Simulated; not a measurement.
Space group I4/mmm (No. 139). a = 3.203 Å, b = 3.203 Å, c = 4.205 Å, α = 90.00°, β = 90.00°, γ = 90.00°
| atom | site | symmetry | x | y | z |
| --- | --- | --- | --- | --- | --- |
| Ti | 2a | 4/mmm | 0.0000 | 0.0000 | 0.0000 |
| H | 4d | -4m2 | 0.0000 | 0.5000 | 0.2500 |

Equation of state of this TiH2 structure (not necessarily the ground state), with shape and atoms relaxed at each volume where symmetry leaves them free. It has no gap at any of these volumes. Computed with DFT PBE, scalar-relativistic, plane waves, PAW.

Plane waves to 420 eV, a k mesh through Γ of 20×20×20 on the computed 3-atom cell and Gaussian smearing (0.10 eV); no spin polarisation.

```
V (Å³/atom)  E − E(largest V) (meV/atom)  P (GPa)
      6.326                        27.44    22.61
      6.542                         1.87    15.66
      6.758                       -14.98     9.66
      6.973                       -24.30     4.47
      7.189                       -27.11     0.00
      7.405                       -24.34    -3.89
      7.620                       -16.66    -7.22
      7.908                         0.00   -10.99
```

Question: Fit a third-order Birch–Murnaghan equation, E = E0 + (9V0B0/16)·[(x − 1)³B0' + (x − 1)²(6 − 4x)] with x = (V0/V)^(2/3), to E(V).

Answer: V0 = 7.18 Å³/atom, B0 = 139 GPa, B0' = 3.8.

It was relaxed from a cell as deposited in COD.

Timing: one of the runs behind this, the PBE cell relaxation (3 atoms in its input), took 49 s of wall time on one thread of Arm Neoverse V2, with a peak memory of 0.47 GiB. Launch command: `dft run input.yaml --threads 1 --pin off --max-ram 2560MiB --backend cpu --events-out ev --progress --plain --runs-dir out`. The host was shared, so the time is rough. The program was a development build.
